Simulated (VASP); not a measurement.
# GaAs (Pmm2) in VASP: notebook, part 2 of 3

VASP 6.6.1. Earlier steps stand in the parts before.

### Step 4. Single point, PBEsol

Contents of INCAR:

```
SYSTEM = GaAs
PREC = Accurate ; ENCUT = 500
EDIFF = 1E-6 ; ISMEAR = 0
SIGMA = 0.05 ; LREAL = .FALSE.
LASPH = .TRUE. ; NELM = 100
ALGO = Normal ; ISIF = 2
LWAVE = .FALSE. ; LCHARG = .FALSE.
GGA = PS ; NBANDS = 16
ADDGRID = .FALSE.
```

Contents of KPOINTS:

```
Automatic mesh
0
G
  12 6 12
  0 0 0
```

Contents of POSCAR:

```
GaAs
1.0
    2.6750630000      0.0000000000      0.0000000000
    0.0000000000      5.2694780000      0.0000000000
    0.0000000000      0.0000000000      2.8221000000
As Ga
1 1
Direct
    0.0000000000      0.0000000000      0.0006130000
    0.0000000000      0.5000000000      0.6493870000
```

Potentials or basis: VASP PAW PBE potentials, release 64 (As, Ga_h).

The run is started by

```console
$ cat potpaw_PBE.64/As/POTCAR potpaw_PBE.64/Ga_h/POTCAR > POTCAR
$ mpirun -np 1 vasp_std > vasp.out
```

OUTCAR:

```text
SYSTEM = GaAs
   PREC = Accurate
   ENCUT = 500
   EDIFF = 1E-6
   ISMEAR = 0
   LREAL = .FALSE.
   LASPH = .TRUE.
   NELM = 100
   ISIF = 2
   GGA = PS

 Found    196 irreducible k-points:

 Following reciprocal coordinates:
            Coordinates               Weight
  0.000000  0.000000  0.000000      1.000000
  0.083333  0.000000  0.000000      2.000000
  0.166667  0.000000  0.000000      2.000000
  0.250000  0.000000  0.000000      2.000000
  0.333333  0.000000  0.000000      2.000000
  0.416667  0.000000  0.000000      2.000000
   k-points           NKPTS =    196   k-points in BZ     NKDIM =    196   number of bands    NBANDS=     16
   number of dos      NEDOS =    301   number of ions     NIONS =      2
   total plane-waves  NPLWV =  19200
   dimension x,y,z NGX =    20 NGY =   40 NGZ =   24
   dimension x,y,z NGXF=    40 NGYF=   80 NGZF=   48
   ions per type =               1   1
   NGX,Y,Z   is equivalent  to a cutoff of  12.43, 12.62, 14.14 a.u.
   NGXF,Y,Z  is equivalent  to a cutoff of  24.86, 25.24, 28.28 a.u.
 SYSTEM =  GaAs
   PREC   = accura    normal or accurate (medium, high low for compatibility)
   ISTART =      0    job   : 0-new  1-cont  2-samecut
   ICHARG =      2    charge: 1-file 2-atom 10-const
   ISPIN  =      1    spin polarized calculation?
   LNONCOLLINEAR =      F non collinear calculations
   LSORBIT =      F    spin-orbit coupling
   LASPH  =      T    aspherical Exc in radial PAW
   ENCUT  =  500.0 eV  36.75 Ry    6.06 a.u.   4.88  9.61  5.15*2*pi/ulx,y,z
   NELM   =    100;   NELMIN=  2; NELMDL= -5     # of ELM steps
   EDIFF  = 0.1E-05   stopping-criterion for ELM
   LREAL  =      F    real-space projection
   EDIFFG = 0.1E-04   stopping-criterion for IOM
   NSW    =      0    number of steps for IOM
   IBRION =     -1    ionic relax: 0-MD 1-quasi-New 2-CG
   NFREE  =      0    steps in history (QN), initial steepest desc. (CG)
   ISIF   =      2    stress and relaxation
   ISYM   =      2    0-nonsym 1-usesym 2-fastsym
   POTIM  = 0.5000    time-step for ionic-motion
   TEBEG  =    0.0;   TEEND  =   0.0 temperature during run
   PSTRESS=    0.0 pullay stress
   NELECT =      18.0000    total number of electrons
   NUPDOWN=      -1.0000    fix difference up-down
   EMIN   =  10.00;   EMAX   =-10.00  energy-range for DOS
   EFERMI =   0.00;   METHOD = LEGACY
   ISMEAR =     0;   SIGMA  =   0.05  broadening in eV -4-tet -1-fermi 0-gaus
   EFERMI_NEDOS =   21; number of points for ismear=-14 and -15
   IALGO  =     38    algorithm
   IMIX   =      4    mixing-type and parameters
     AMIX     =   0.40;   BMIX     =  1.00
     AMIX_MAG =   1.60;   BMIX_MAG =  1.00
  volume/ion in A,a.u.               =      19.89       134.23
  Fermi-wavevector in a.u.,A,eV,Ry     =   1.256824  2.375052 21.491839  1.579606
  Thomas-Fermi vector in A             =   2.390513
   LORBIT       =      0    0 simple, 1 ext, 2 COOP (PROOUT), +10 PAW based schemes
   GGA     = PS    functional components
   LHFCALC =     F    Hartree Fock is set to
   AEXX    =    0.0000 exact exchange contribution
   IVDW    =     0    specifies the selected vdW correction
   LEPSILON=     F    determine dielectric tensor
   LRPA    =     F    only Hartree local field effects (RPA)
 non-spin polarized calculation
 Gauss-broadening in eV      SIGMA  =   0.05
  energy-cutoff  :      500.00
  volume of cell :       39.78
 maximum number of plane-waves:      1028
 NGX is ok and might be reduce to    20
   NGX =  9   NGY = 19   NGZ = 11

 number of electron      17.9999984 magnetization

 Free energy of the ion-electron system (eV)
  ---------------------------------------------------
  ext. energy  EPLUGINS =         0.00000000
  ---------------------------------------------------
  free energy    TOTEN  =        -8.29254509 eV

  energy without entropy =       -8.29153172  energy(sigma->0) =       -8.29203841

 E-fermi :   5.8949     XC(G=0): -10.6541

 val. band max:        5.8775227141   @ k =   0.1667   0.5000   0.0833
 cond. band min:       5.9002688664   @ k =   0.4167   0.0000   0.4167
 fundamental gap:      0.0227461523
 Fermi energy:         5.8948774032

 k-point     1 :       0.0000    0.0000    0.0000
  band No.  band energies     occupation
      1      -9.0402      2.00000
      2      -8.9381      2.00000
      3      -8.6787      2.00000
      4      -8.6091      2.00000
      5      -8.5539      2.00000
      6      -7.7897      2.00000
[... 8 lines left out ...]
     15      17.6312      0.00000
     16      18.1388      0.00000

 k-point     2 :       0.0833    0.0000    0.0000
  band No.  band energies     occupation
      1      -9.0148      2.00000
      2      -8.9275      2.00000
      3      -8.6773      2.00000
      4      -8.6243      2.00000
      5      -8.5651      2.00000
      6      -7.6566      2.00000
[... 8 lines left out ...]
     15      17.8939      0.00000
     16      18.7529      0.00000

 k-point     3 :       0.1667    0.0000    0.0000
  band No.  band energies     occupation
      1      -8.9609      2.00000
      2      -8.8864      2.00000
      3      -8.6738      2.00000
      4      -8.6655      2.00000
      5      -8.5959      2.00000
      6      -7.2578      2.00000
[... 8 lines left out ...]
     15      17.3653      0.00000
     16      18.3853      0.00000

 k-point     4 :       0.2500    0.0000    0.0000
  band No.  band energies     occupation
      1      -8.9263      2.00000
      2      -8.7962      2.00000
      3      -8.7212      2.00000
      4      -8.6684      2.00000
      5      -8.6377      2.00000
      6      -6.6035      2.00000
[... 8 lines left out ...]
     15      18.0714      0.00000
     16      18.9968      0.00000

 k-point     5 :       0.3333    0.0000    0.0000
  band No.  band energies     occupation
      1      -8.9069      2.00000
      2      -8.7752      2.00000
      3      -8.6946      2.00000
      4      -8.6790      2.00000
      5      -8.6632      2.00000
      6      -5.7347      2.00000
[... 8 lines left out ...]
     15      18.9498      0.00000
     16      19.7892      0.00000

 k-point     6 :       0.4167    0.0000    0.0000
  band No.  band energies     occupation
      1      -8.8953      2.00000
      2      -8.8137      2.00000
      3      -8.7090      2.00000
      4      -8.6593      2.00000
      5      -8.6192      2.00000
      6      -4.7939      2.00000
[... 8 lines left out ...]
     15      19.8475      0.00000
     16      20.4571      0.00000

 [... further k-points ...]

------------------------ aborting loop because EDIFF is reached ----------------------------------------

  FORCE on cell =-STRESS in cart. coord.  units (eV):
  Direction    XX          YY          ZZ          XY          YZ          ZX
  --------------------------------------------------------------------------------------
  -------------------------------------------------------------------------------------
  Total       -0.4921334     -0.7630566     -1.5383325      0.0000000      0.0000000      0.0000000
  in kB      -19.8207183    -30.7321757    -61.9564884      0.0000000      0.0000000      0.0000000
  external PRESSURE =     -37.5031275 kB  Pullay stress =       0.0000000 kB

 VOLUME and BASIS-vectors are now :
 -----------------------------------------------------------------------------
  energy-cutoff  :      500.00
  volume of cell :       39.78
      direct lattice vectors                 reciprocal lattice vectors
     2.675063000  0.000000000  0.000000000     0.373822972  0.000000000  0.000000000
     0.000000000  5.269478000  0.000000000     0.000000000  0.189772118  0.000000000
     0.000000000  0.000000000  2.822100000     0.000000000  0.000000000  0.354346054

 POSITION                                       TOTAL-FORCE (eV/Angst)
 -----------------------------------------------------------------------------------
      0.00000      0.00000      0.00173         0.000000      0.000000     -0.076654
      0.00000      2.63474      1.83264         0.000000      0.000000      0.076654
 -----------------------------------------------------------------------------------
    total drift:                                0.000000     -0.000000      0.000966

  FREE ENERGIE OF THE ION-ELECTRON SYSTEM (eV)
  ---------------------------------------------------
  free  energy   TOTEN  =        -8.2925450913 eV

  energy  without entropy=       -8.2915317208  energy(sigma->0) =       -8.29203841
```

OSZICAR:

```text
N       E                     dE             d eps       ncg     rms          rms(c)
DAV:   1     0.104675136116E+03    0.10468E+03   -0.93641E+03  6272   0.133E+03
DAV:   2    -0.326822949891E+01   -0.10794E+03   -0.10414E+03  6816   0.308E+02
DAV:   3    -0.825185914610E+01   -0.49836E+01   -0.49460E+01  8232   0.652E+01
DAV:   4    -0.833586995843E+01   -0.84011E-01   -0.83996E-01  7832   0.914E+00
DAV:   5    -0.833818146544E+01   -0.23115E-02   -0.23114E-02  8600   0.123E+00    0.224E+00
DAV:   6    -0.830092883368E+01    0.37253E-01   -0.79326E-02  8288   0.574E+00    0.126E+00
DAV:   7    -0.829310672485E+01    0.78221E-02   -0.10589E-02  8976   0.104E+00    0.354E-01
DAV:   8    -0.829254499791E+01    0.56173E-03   -0.12016E-03  7552   0.441E-01    0.519E-02
DAV:   9    -0.829254533236E+01   -0.33445E-06   -0.55247E-05  8216   0.725E-02    0.268E-02
DAV:  10    -0.829254509134E+01    0.24102E-06   -0.99583E-06  7424   0.264E-02
   1 F= -.82925451E+01 E0= -.82920384E+01  d E =-.101337E-02
```

Run time: 31 s. Hardware: 1 thread of Intel Xeon 6975P-C (Granite Rapids), shared host; peak memory 0.24 GiB.

These settings aren't checked as converged: the numbers below hold their error.

Results:

```
Free energy            : -8.2925 eV
Pressure               : -3.8 GPa
Largest force          : 0.077 eV/Å
Band gap on the k mesh : none (metal or under the smearing width)
```

Caveat: the cutoff is under 1.25 times the usual one of these potentials, so pressure, stress and relaxed cells hold a basis-set (Pulay) error; the PAW data sets were made with another functional, which shifts forces and pressure a little.

### Step 5. Single point, PBEsol

INCAR is that of step 4.

KPOINTS is that of step 4.

Contents of POSCAR:

```
GaAs
1.0
    2.6750630000      0.0000000000      0.0000000000
    0.0000000000      5.2694780000      0.0000000000
    0.0000000000      0.0000000000      2.8221000000
As Ga
1 1
Direct
    0.0141310000      0.0026390000     -0.0361220000
   -0.0024510000      0.4976780000      0.6388620000
```

Potentials or basis: VASP PAW PBE potentials, release 64 (As, Ga_h).

The run is started by

```console
$ cat potpaw_PBE.64/As/POTCAR potpaw_PBE.64/Ga_h/POTCAR > POTCAR
$ mpirun -np 1 vasp_std > vasp.out
```

OUTCAR:

```text
SYSTEM = GaAs
   PREC = Accurate
   ENCUT = 500
   EDIFF = 1E-6
   ISMEAR = 0
   LREAL = .FALSE.
   LASPH = .TRUE.
   NELM = 100
   ISIF = 2
   GGA = PS

 Found    436 irreducible k-points:

 Following reciprocal coordinates:
            Coordinates               Weight
  0.000000  0.000000  0.000000      1.000000
  0.083333  0.000000  0.000000      2.000000
  0.166667  0.000000  0.000000      2.000000
  0.250000  0.000000  0.000000      2.000000
  0.333333  0.000000  0.000000      2.000000
  0.416667  0.000000  0.000000      2.000000
   k-points           NKPTS =    436   k-points in BZ     NKDIM =    436   number of bands    NBANDS=     16
   number of dos      NEDOS =    301   number of ions     NIONS =      2
   total plane-waves  NPLWV =  19200
   dimension x,y,z NGX =    20 NGY =   40 NGZ =   24
   dimension x,y,z NGXF=    40 NGYF=   80 NGZF=   48
   ions per type =               1   1
   NGX,Y,Z   is equivalent  to a cutoff of  12.43, 12.62, 14.14 a.u.
   NGXF,Y,Z  is equivalent  to a cutoff of  24.86, 25.24, 28.28 a.u.
 SYSTEM =  GaAs
   PREC   = accura    normal or accurate (medium, high low for compatibility)
   ISTART =      0    job   : 0-new  1-cont  2-samecut
   ICHARG =      2    charge: 1-file 2-atom 10-const
   ISPIN  =      1    spin polarized calculation?
   LNONCOLLINEAR =      F non collinear calculations
   LSORBIT =      F    spin-orbit coupling
   LASPH  =      T    aspherical Exc in radial PAW
   ENCUT  =  500.0 eV  36.75 Ry    6.06 a.u.   4.88  9.61  5.15*2*pi/ulx,y,z
   NELM   =    100;   NELMIN=  2; NELMDL= -5     # of ELM steps
   EDIFF  = 0.1E-05   stopping-criterion for ELM
   LREAL  =      F    real-space projection
   EDIFFG = 0.1E-04   stopping-criterion for IOM
   NSW    =      0    number of steps for IOM
   IBRION =     -1    ionic relax: 0-MD 1-quasi-New 2-CG
   NFREE  =      0    steps in history (QN), initial steepest desc. (CG)
   ISIF   =      2    stress and relaxation
   ISYM   =      2    0-nonsym 1-usesym 2-fastsym
   POTIM  = 0.5000    time-step for ionic-motion
   TEBEG  =    0.0;   TEEND  =   0.0 temperature during run
   PSTRESS=    0.0 pullay stress
   NELECT =      18.0000    total number of electrons
   NUPDOWN=      -1.0000    fix difference up-down
   EMIN   =  10.00;   EMAX   =-10.00  energy-range for DOS
   EFERMI =   0.00;   METHOD = LEGACY
   ISMEAR =     0;   SIGMA  =   0.05  broadening in eV -4-tet -1-fermi 0-gaus
   EFERMI_NEDOS =   21; number of points for ismear=-14 and -15
   IALGO  =     38    algorithm
   IMIX   =      4    mixing-type and parameters
     AMIX     =   0.40;   BMIX     =  1.00
     AMIX_MAG =   1.60;   BMIX_MAG =  1.00
  volume/ion in A,a.u.               =      19.89       134.23
  Fermi-wavevector in a.u.,A,eV,Ry     =   1.256824  2.375052 21.491839  1.579606
  Thomas-Fermi vector in A             =   2.390513
   LORBIT       =      0    0 simple, 1 ext, 2 COOP (PROOUT), +10 PAW based schemes
   GGA     = PS    functional components
   LHFCALC =     F    Hartree Fock is set to
   AEXX    =    0.0000 exact exchange contribution
   IVDW    =     0    specifies the selected vdW correction
   LEPSILON=     F    determine dielectric tensor
   LRPA    =     F    only Hartree local field effects (RPA)
 non-spin polarized calculation
 Gauss-broadening in eV      SIGMA  =   0.05
  energy-cutoff  :      500.00
  volume of cell :       39.78
 maximum number of plane-waves:      1028
   NGX =  9   NGY = 19   NGZ = 11

 number of electron      17.9999992 magnetization

 Free energy of the ion-electron system (eV)
  ---------------------------------------------------
  ext. energy  EPLUGINS =         0.00000000
  ---------------------------------------------------
  free energy    TOTEN  =        -8.29700676 eV

  energy without entropy =       -8.29597545  energy(sigma->0) =       -8.29649110

 E-fermi :   5.8901     XC(G=0): -10.6505

 val. band max:        5.8825916613   @ k =   0.3333   0.5000   0.2500
 cond. band min:       5.8902265799   @ k =   0.4167   0.5000   0.4167
 fundamental gap:      0.0076349187
 Fermi energy:         5.8901058990

 k-point     1 :       0.0000    0.0000    0.0000
  band No.  band energies     occupation
      1      -9.0467      2.00000
      2      -8.9469      2.00000
      3      -8.6816      2.00000
      4      -8.6138      2.00000
      5      -8.5600      2.00000
      6      -7.7943      2.00000
[... 8 lines left out ...]
     15      17.6491      0.00000
     16      18.1423      0.00000
[... 77 lines left out ...]
 k-point     6 :       0.4167    0.0000    0.0000
  band No.  band energies     occupation
      1      -8.8999      2.00000
      2      -8.8187      2.00000
      3      -8.7151      2.00000
      4      -8.6621      2.00000
      5      -8.6270      2.00000
      6      -4.8004      2.00000
[... 8 lines left out ...]
     15      20.0376      0.00000
     16      20.4274      0.00000

 [... further k-points ...]

------------------------ aborting loop because EDIFF is reached ----------------------------------------

  FORCE on cell =-STRESS in cart. coord.  units (eV):
  Direction    XX          YY          ZZ          XY          YZ          ZX
  --------------------------------------------------------------------------------------
  -------------------------------------------------------------------------------------
  Total       -0.4262007     -0.6786360     -1.5678066      0.0001341     -0.0204756      0.0105695
  in kB      -17.1652731    -27.3321280    -63.1435594      0.0054022     -0.8246556      0.4256868
  external PRESSURE =     -35.8803202 kB  Pullay stress =       0.0000000 kB

 VOLUME and BASIS-vectors are now :
 -----------------------------------------------------------------------------
  energy-cutoff  :      500.00
  volume of cell :       39.78
      direct lattice vectors                 reciprocal lattice vectors
     2.675063000  0.000000000  0.000000000     0.373822972  0.000000000  0.000000000
     0.000000000  5.269478000  0.000000000     0.000000000  0.189772118  0.000000000
     0.000000000  0.000000000  2.822100000     0.000000000  0.000000000  0.354346054

 POSITION                                       TOTAL-FORCE (eV/Angst)
 -----------------------------------------------------------------------------------
      0.03780      0.01391      2.72016        -0.015179     -0.052916     -0.068855
      2.66851      2.62250      1.80293         0.015179      0.052916      0.068855
 -----------------------------------------------------------------------------------
    total drift:                                0.001392     -0.002647      0.001223

  FREE ENERGIE OF THE ION-ELECTRON SYSTEM (eV)
  ---------------------------------------------------
  free  energy   TOTEN  =        -8.2970067570 eV

  energy  without entropy=       -8.2959754486  energy(sigma->0) =       -8.29649110
```

OSZICAR:

```text
N       E                     dE             d eps       ncg     rms          rms(c)
DAV:   1     0.106607927165E+03    0.10661E+03   -0.93410E+03 13952   0.132E+03
DAV:   2    -0.319522484848E+01   -0.10980E+03   -0.10589E+03 15400   0.311E+02
DAV:   3    -0.825460114842E+01   -0.50594E+01   -0.50277E+01 18288   0.656E+01
DAV:   4    -0.834040868728E+01   -0.85808E-01   -0.85794E-01 17832   0.922E+00
DAV:   5    -0.834262898771E+01   -0.22203E-02   -0.22203E-02 18944   0.121E+00    0.225E+00
DAV:   6    -0.830540636240E+01    0.37223E-01   -0.79735E-02 18600   0.581E+00    0.126E+00
DAV:   7    -0.829757451358E+01    0.78318E-02   -0.10782E-02 19880   0.102E+00    0.354E-01
DAV:   8    -0.829700521405E+01    0.56930E-03   -0.12792E-03 16200   0.428E-01    0.557E-02
DAV:   9    -0.829700697971E+01   -0.17657E-05   -0.70390E-05 18248   0.910E-02    0.284E-02
DAV:  10    -0.829700679686E+01    0.18286E-06   -0.10360E-05 16384   0.273E-02    0.318E-03
DAV:  11    -0.829700675702E+01    0.39835E-07   -0.72661E-07 10352   0.731E-03
   1 F= -.82970068E+01 E0= -.82964911E+01  d E =-.103131E-02
```

stdout:

```text
POSCAR found type information on POSCAR AsGa
 POSCAR found :  2 types and       2 ions
 scaLAPACK will be used
 -----------------------------------------------------------------------------
|                                                                             |
|                                                                             |
|     You enforced a specific xc type in the INCAR file but a different       |
|     I HOPE YOU KNOW WHAT YOU ARE DOING!                                     |
|                                                                             |
 -----------------------------------------------------------------------------

 LDA part: xc-table for (Slater+PW92), standard interpolation
 POSCAR, INCAR and KPOINTS ok, starting setup
 FFT: planning ... GRIDC
 FFT: planning ... GRID_SOFT
 FFT: planning ... GRID
 WAVECAR not read
 entering main loop
```

Run time: 81 s. Hardware: 1 thread of Intel Xeon 6975P-C (Granite Rapids), shared host; peak memory 0.37 GiB.

The run converged, but some of its settings lie outside the range that counts as converged, so its numbers aren't taken as properties of the crystal.

Results:

```yaml
Free_energy: -8.2970 eV
Pressure: -3.6 GPa
Largest_force: 0.088 eV/Å
Band_gap_on_the_k_mesh: none (metal or under the smearing width)
```

Caveat: the cutoff is under 1.25 times the usual one of these potentials, so pressure, stress and relaxed cells hold a basis-set (Pulay) error; the PAW data sets were made with another functional, which shifts forces and pressure a little.

(Part 2 of 3 ends here.)
